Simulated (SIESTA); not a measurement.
## TaC: band structure with PBE

The system is TaC.

```
CELL_PARAMETERS angstrom
0.00000 2.22300 2.22300
2.22300 0.00000 2.22300
2.22300 2.22300 0.00000
ATOMIC_POSITIONS crystal
Ta 0.00000 0.00000 0.00000
C 0.50000 0.50000 0.50000
```

```yaml
Program: SIESTA 5.4.2
Task: band structure
Functional: PBE
Potentials_or_basis: PseudoDojo 0.4 standard (PBE files)
Basis: DZ (energy shift 0.002 Ry)
Grid_cutoff: 800 Ry
Energy_shift: 0.002 Ry
k_mesh: 10 × 10 × 10
Occupations: fermi-dirac, width 0.05 eV
Spin: no spin polarisation
```

```yaml
Pressure: 12.8 GPa
Band_gap_on_the_k_mesh: none (metal or under the smearing width)
```

Levels at the corners of the path, in eV from the Fermi level:
| point | band 4 | band 5 | band 6 | band 7 | band 8 | band 9 | band 10 | band 11 | band 12 | band 13 |
| --- | --- | --- | --- | --- | --- | --- | --- | --- | --- | --- |
| Γ | -35.21 | -14.96 | -1.41 | -1.41 | -1.41 | -0.04 | -0.04 | -0.04 | 0.58 | 0.58 |
| X | -35.46 | -12.88 | -4.76 | -4.69 | -1.73 | -1.73 | 2.53 | 4.00 | 4.00 | 7.45 |
| W | -35.47 | -11.95 | -5.44 | -5.16 | -5.16 | 1.90 | 1.90 | 4.00 | 5.09 | 6.46 |
| K | -35.40 | -12.07 | -6.07 | -5.06 | -3.97 | -0.47 | 3.21 | 4.08 | 6.34 | 6.51 |
| Γ | -35.21 | -14.96 | -1.41 | -1.41 | -1.41 | -0.04 | -0.04 | -0.04 | 0.58 | 0.58 |
| L | -35.27 | -10.44 | -8.95 | -5.68 | -5.68 | 2.61 | 2.61 | 3.80 | 9.93 | 9.93 |
| U | -35.40 | -12.07 | -6.07 | -5.06 | -3.97 | -0.47 | 3.21 | 4.08 | 6.34 | 6.51 |
| W | -35.47 | -11.95 | -5.44 | -5.16 | -5.16 | 1.90 | 1.90 | 4.00 | 5.09 | 6.46 |
| L | -35.27 | -10.44 | -8.95 | -5.68 | -5.68 | 2.61 | 2.61 | 3.80 | 9.93 | 9.93 |
| K | -35.40 | -12.07 | -6.07 | -5.06 | -3.97 | -0.47 | 3.21 | 4.08 | 6.34 | 6.51 |
| U | -35.40 | -12.07 | -6.07 | -5.06 | -3.97 | -0.47 | 3.21 | 4.08 | 6.34 | 6.51 |
| X | -35.46 | -12.88 | -4.76 | -4.69 | -1.73 | -1.73 | 2.53 | 4.00 | 4.00 | 7.45 |

It took 45 s on 1 thread of Arm Neoverse V1, with other jobs on the host, peak memory 0.25 GiB.

Caveat: the basis has no polarisation orbitals; semicore shells carry a single zeta, which can move pressures by several GPa and volumes by a few percent; spin-orbit coupling is left out, which moves the levels of the heavy elements; the basis of atomic orbitals isn't converged, which shifts pressures, moduli and gaps.
